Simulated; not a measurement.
**GdFeC2 (Amm2): the volume from the results**

The reference geometry is a structure from the Materials Project; nothing is relaxed.

Functional, mesh and filling: PBEsol, 9×9×9 k mesh, Fermi–Dirac smearing of 0.05 eV. PAW means the program on its default frozen-core files. Site moments are integrated in spheres about the atoms.

The input and its command:

```yaml
crystal:
  lattice:
    - [3.69569261, 0.0, 0.0]
    - [0.0, 2.27622308, 2.99267128]
    - [0.0, -2.27622308, 2.99267128]
  atoms:
    - { symbol: Gd, position: [0.0, 0.9937042, 0.9937042], spin: 7.0 }
    - { symbol: Fe, position: [0.5, 0.39068256, 0.39068256], spin: -3.0 }
    - { symbol: C, position: [0.5, 0.546202, 0.85440875] }
    - { symbol: C, position: [0.5, 0.85440875, 0.546202] }
magnetization:
  spin_polarized: true
kpoints:
  mp_grid: { grid: [9, 9, 9] }
scf:
  occupations: { method: fermi_dirac, width: 0.05 }
hamiltonian:
  xc: pbesol
  pseudopotentials: { kind: paw }
output:
  forces: true
  stress: true
  eigenvalues: true
  populations: true
```

Command: `dft run input.yaml --threads 2 --pin off --max-ram 6144MiB --backend cpu --events-out ev --progress --plain --runs-dir out`

The cell is scaled evenly, and every run starts from the same moments. Some of the runs:

```csv
V/V₀,cell moment (μB),largest site moment (μB),F − F(V₀) (meV/atom),pressure (GPa)
0.66,6.45,6.60,1345,157.7
0.96,6.05,6.85,-11,0.1
1.25,5.42,6.95,402,-28.7
```

Problem. Another run of the series gave cell moment (μB) = 6.14, largest site moment (μB) = 6.83, F − F(V₀) (meV/atom) = 3, pressure (GPa) = 9.2. At which V/V₀ was it made?
A. 0.74
B. 0.8
C. 1.1
D. 1.04
E. 0.86
F. 0.92

Solution. F. V/V₀ = 0.92.

Problem. Another run of the series gave cell moment (μB) = 5.86, largest site moment (μB) = 6.89, F − F(V₀) (meV/atom) = 32, pressure (GPa) = -12.9. At which V/V₀ was it made?
A. 0.86
B. 0.74
C. 1.04
D. 1.1
E. 0.8
F. 0.92

Solution. C. V/V₀ = 1.04.

The whole series:

| V/V₀ | cell moment (μB) | largest site moment (μB) | F − F(V₀) (meV/atom) | pressure (GPa) |
| --- | --- | --- | --- | --- |
| 0.66 | 6.45 | 6.60 | 1345 | 157.7 |
| 0.74 | 6.44 | 6.70 | 593 | 87.2 |
| 0.8 | 6.37 | 6.75 | 269 | 52.1 |
| 0.86 | 6.27 | 6.79 | 86 | 27.1 |
| 0.92 | 6.14 | 6.83 | 3 | 9.2 |
| 0.96 | 6.05 | 6.85 | -11 | 0.1 |
| 1 | 5.96 | 6.87 | 0 | -7.1 |
| 1.04 | 5.86 | 6.89 | 32 | -12.9 |
| 1.1 | 5.73 | 6.91 | 109 | -19.6 |
| 1.25 | 5.42 | 6.95 | 402 | -28.7 |

The PAW files were made with PBE; the program remakes their cores once for the run's functional and then keeps them frozen. Without U a semilocal functional puts the f levels too near the Fermi level, which can change moments and the order of magnetic states; site and cell moments are spin moments. Under strong compression frozen cores are worth checking against an all-electron run. Spin–orbit coupling is left out although heavy atoms are present. With open f shells a run can end in a state that isn't the lowest. These are results for the start and cell typed. The real compound can order otherwise, in a larger cell, or not at all, since semilocal functionals at zero temperature often overstate magnetism.

Run times: 10 timed runs behind this (inputs of 4 atoms) took 30 to 55 s of wall time each (median 38 s), on 2 threads of Arm Neoverse V2. The hosts were shared, so the times are rough. The program was a development build.
